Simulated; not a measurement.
GaAs: the effect of functional

The system is GaAs.

```
As Ga
1.0
     4.04614    0.00000    0.00000
    -2.02307    3.50406    0.00000
     0.00000    0.00000    6.67278
As Ga
2 2
Cartesian
  2.0231 1.1680 5.8321
  0.0000 2.3360 2.4957
  2.0231 1.1680 3.3363
  0.0000 2.3360 6.6727
```

Measurements of this composition are mostly on another form, of space group No. 216.

The cell isn't the ideal one: volume scaled by 1.04.

Alike in all runs:

```yaml
Program: an electronic-structure code
Task: single point
Potentials_or_basis: all-electron LAPW, scalar-relativistic
Cutoff: 281 eV (chosen from the basis error)
Basis_error_allowed: 0.002 eV/atom
k_mesh: 8 × 8 × 4
Occupations: fermi-dirac, width 0.05 eV
Spin: no spin polarisation
```

```csv
functional,gap on the mesh (eV),pressure (GPa)
LDA,none,-4.5
PBEsol,?,?
r2SCAN,0.66,-2.5
```

**Question.** What does the run with functional PBEsol give?

**Answer.** gap on the mesh 0.12 eV; pressure -2.7 GPa.

A gap of «none» marks a metal or a gap under the smearing width.

Wall-clock times with 4 atoms in the input: LDA single point, 42 s; PBEsol single point, 44 s; r2SCAN single point, 45 s. They ran on 2 threads of Arm Neoverse V1. Each time covers all that its run computed. The hosts were shared, so the times are rough. The program was a development build.
